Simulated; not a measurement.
MgS (P6_3mc) from a database structure at its r2SCAN geometry, run in a plane-wave code at 4 levels of theory. Spin-unpolarised throughout; all numbers are computed.

The r2SCAN input:
```yaml
crystal:
  lattice:
    - [4.0286647932, 0.0, 0.0]
    - [-2.0143323966, 3.4889260542, 0.0]
    - [0.0, 0.0, 6.4542161851]
  atoms:
    - { symbol: Mg, position: [0.6666666667, 0.3333333333, 0.4971196678] }
    - { symbol: Mg, position: [0.3333333333, 0.6666666667, 0.9971196678] }
    - { symbol: S, position: [0.3333333333, 0.6666666667, 0.3778793322] }
    - { symbol: S, position: [0.6666666667, 0.3333333333, 0.8778793322] }
kpoints:
  mp_grid: { grid: [12, 12, 4] }
  band_path:
    path:
      - [0.0, 0.0, 0.0]
      - [0.5, 0.0, 0.0]
      - [0.3333333333, 0.3333333333, 0.0]
      - [0.0, 0.0, 0.5]
      - [0.5, 0.0, 0.5]
      - [0.3333333333, 0.3333333333, 0.5]
    npoints: 1
hamiltonian:
  xc: r2scan
scf:
  occupations: { method: fixed }
  n_extra_bands: 5
output:
  forces: true
  stress: true
  eigenvalues: true
  write_density: true
  write_potential: true
  elf: true
  volumetric_format: npy
```

Main results, then, where recorded, the levels near the gap in eV from the Fermi energy (columns number the bands from 0), one row a point of the path (Γ, M, K, A, L, H):
```
Crystal: 4 atoms, lattice volume = 90.719 Å³
Symmetry: 12 space group operations
Space group: P63mc (ITA 186)
```
```
Basis set: ecut = 500 eV, 2321 PW (Γ)
k-points: 57 of 576 (time reversal used)
SCF converged after 6 iterations
Free energy (F): -5671.062162 eV
Fermi energy:    2.938581 eV
--- Forces (eV/Å), atoms counted from 1 ---
  atom   1  Mg      0.00000      0.00000      0.00070
  atom   2  Mg      0.00000      0.00000      0.00070
  atom   3  S       0.00000      0.00000    -0.00060
  atom   4  S       0.00000      0.00000    -0.00060
--- Stress (GPa, compression-positive) ---
        0.002976       0.000000       0.000000
        0.000000       0.002976       0.000000
        0.000000       0.000000       0.012459
  P = ⅓ Tr σ = 0.0061 GPa (0.061 kbar)
```
```tsv
band_13	band_14	band_15	band_16	band_17	band_18
-0.117	-0.117	0.000	4.147	5.420	8.129
-1.214	-0.914	-0.439	5.302	5.695	6.461
-1.353	-1.331	-1.331	5.278	7.566	8.050
-0.332	-0.332	-0.332	5.621	5.621	8.262
-0.861	-0.800	-0.800	5.189	5.189	6.929
-1.987	-0.518	-0.518	6.432	6.432	6.871
```

The r2SCAN gap is direct at Γ: 4.15 eV.

Q: In the first input these blocks are replaced (the band path and keys that only write files left aside):
```yaml
kpoints:
  mp_grid: { grid: [6, 6, 4] }
hamiltonian:
  xc: r2scanh
```
What comes out?

A:
```
Basis set: ecut = 500 eV, 2321 PW (Γ)
k-points: 21 of 144 (time reversal used)
hybrid outer 1: dexx = +1.324e-4 eV, tail = 1.13e-6 eV
hybrid outer 2: dexx = +3.644e-9 eV, tail = 4.45e-9 eV, Δε = 5.97e-4 eV, ΔF = 1.90e-4 eV/Å
hybrid SCF converged: 2 outer / 8 inner (+3 warm-up)
Free energy (F): -5670.772555 eV
Fermi energy:    2.549569 eV
--- Forces (eV/Å), atoms counted from 1 ---
  atom   1  Mg      0.00000      0.00000      0.00062
  atom   2  Mg      0.00000      0.00000      0.00062
  atom   3  S       0.00000      0.00000    -0.00055
  atom   4  S       0.00000      0.00000    -0.00055
--- Stress (GPa, compression-positive) ---
       -0.208876       0.000000       0.000000
        0.000000      -0.208876       0.000000
        0.000000       0.000000      -0.206625
  P = ⅓ Tr σ = -0.2081 GPa (-2.081 kbar)
```
```tsv
band_13	band_14	band_15	band_16	band_17	band_18
-0.120	-0.120	0.000	4.723	6.041	8.818
-1.263	-0.948	-0.457	5.917	6.315	7.104
-1.407	-1.385	-1.385	5.887	8.220	8.730
-0.345	-0.345	-0.345	6.238	6.238	8.954
-0.896	-0.831	-0.831	5.796	5.796	7.588
-2.064	-0.540	-0.540	7.072	7.072	7.512
```
The r2SCANh gap is direct at Γ: 4.72 eV. The mean stress, -0.2 GPa, is small, and the program warns that its thresholds are loose for a hybrid's stress.

DDH-PBE0. Against the first input these blocks differ (the band path and keys that only write files left aside):
```yaml
crystal:
  host: atoms
kpoints:
  mp_grid: { grid: [6, 6, 4] }
hamiltonian:
  xc:
    exchange: pbe
    correlation: pbe
    exx: { coeff: inverse_dielectric }
```

```
ε∞ on k-mesh 6×6×4 of a primitive cell: xx 4.0005, yy 4.0005, zz 4.1059; 3/Tr ε∞, of that cell with its empty space = 0.24779369730387935
Basis set: ecut = 420 eV, 1785 PW (Γ)
k-points: 21 of 144 (time reversal used)
hybrid outer 1: dexx = +6.877e-3 eV, tail = 5.93e-5 eV
hybrid outer 2: dexx = +3.478e-7 eV, tail = 2.66e-8 eV, Δε = 2.42e-3 eV, ΔF = 1.01e-4 eV/Å
hybrid SCF converged: 2 outer / 12 inner (+2 warm-up)
Free energy (F): -5660.174960 eV
Fermi energy:    2.138270 eV
--- Forces (eV/Å), atoms counted from 1 ---
  atom   1  Mg      0.00000      0.00000    -0.00218
  atom   2  Mg      0.00000      0.00000    -0.00218
  atom   3  S       0.00000      0.00000      0.00216
  atom   4  S       0.00000      0.00000      0.00216
--- Stress (GPa, compression-positive) ---
       -0.004265       0.000000       0.000000
        0.000000      -0.004265       0.000000
        0.000000       0.000000      -0.055935
  P = ⅓ Tr σ = -0.0215 GPa (-0.215 kbar)
```
```tsv
band_13	band_14	band_15	band_16	band_17	band_18
-0.121	-0.121	0.000	5.199	6.558	9.476
-1.318	-0.993	-0.479	6.523	6.967	7.678
-1.464	-1.453	-1.453	6.561	8.900	9.334
-0.359	-0.359	-0.359	6.765	6.765	9.570
-0.936	-0.869	-0.869	6.402	6.402	8.193
-2.145	-0.568	-0.568	7.648	7.648	8.198
```

The DDH-PBE0 gap is direct at Γ: 5.20 eV. The mean stress, 0.0 GPa, is small, and the program warns that its thresholds are loose for a hybrid's stress.

PBE0. Against the first input these blocks differ (the band path and keys that only write files left aside):
```yaml
kpoints:
  mp_grid: { grid: [6, 6, 4] }
hamiltonian:
  xc: pbe0
```

```
Basis set: ecut = 420 eV, 1785 PW (Γ)
k-points: 21 of 144 (time reversal used)
hybrid outer 1: dexx = +7.056e-3 eV, tail = 6.14e-5 eV
hybrid outer 2: dexx = +3.636e-7 eV, tail = 2.80e-8 eV, Δε = 2.46e-3 eV, ΔF = 8.72e-5 eV/Å
hybrid SCF converged: 2 outer / 12 inner (+2 warm-up)
Free energy (F): -5660.199582 eV
Fermi energy:    2.128366 eV
--- Forces (eV/Å), atoms counted from 1 ---
  atom   1  Mg      0.00000      0.00000    -0.00216
  atom   2  Mg      0.00000      0.00000    -0.00216
  atom   3  S       0.00000      0.00000      0.00215
  atom   4  S       0.00000      0.00000      0.00215
--- Stress (GPa, compression-positive) ---
       -0.013602       0.000000       0.000000
        0.000000      -0.013602       0.000000
        0.000000       0.000000      -0.065180
  P = ⅓ Tr σ = -0.0308 GPa (-0.308 kbar)
```
```tsv
band_13	band_14	band_15	band_16	band_17	band_18
-0.121	-0.121	0.000	5.214	6.575	9.493
-1.319	-0.994	-0.479	6.539	6.983	7.694
-1.465	-1.454	-1.454	6.577	8.916	9.351
-0.360	-0.360	-0.360	6.782	6.782	9.588
-0.937	-0.870	-0.870	6.418	6.418	8.209
-2.147	-0.568	-0.568	7.665	7.665	8.214
```

PBE0 gives a direct gap of 5.21 eV at Γ. The mean stress, 0.0 GPa, is small, and the program warns that its thresholds are loose for a hybrid's stress.

Small level splittings and stresses of the hybrids carry the error of their coarser meshes.

Totals of different functionals can't be compared.

The meshes of the hybrids are coarse, so their gaps aren't converged to the digits shown.

Time and hardware: 8 timed runs behind this (inputs of 4 atoms) took 7.6 s to 2.2 min of wall time each (median 30 s), on 2 threads of Arm Neoverse V1. Among them: PBE relaxation, 7.6 s; PBE band structure, 10 s; r2SCAN relaxation, 15 s; r2SCAN single point, 16 s; PBE0 single point, 1.7 min; r2SCANh single point, 2.1 min. Launch command: `dft run input.yaml --threads 2 --pin off --max-ram 2211MiB --backend cpu --events-out ev --progress --plain --runs-dir out`. The times give a sense of scale, and aren't a controlled comparison. The machines were shared, so the times are rough. The program was a development build.
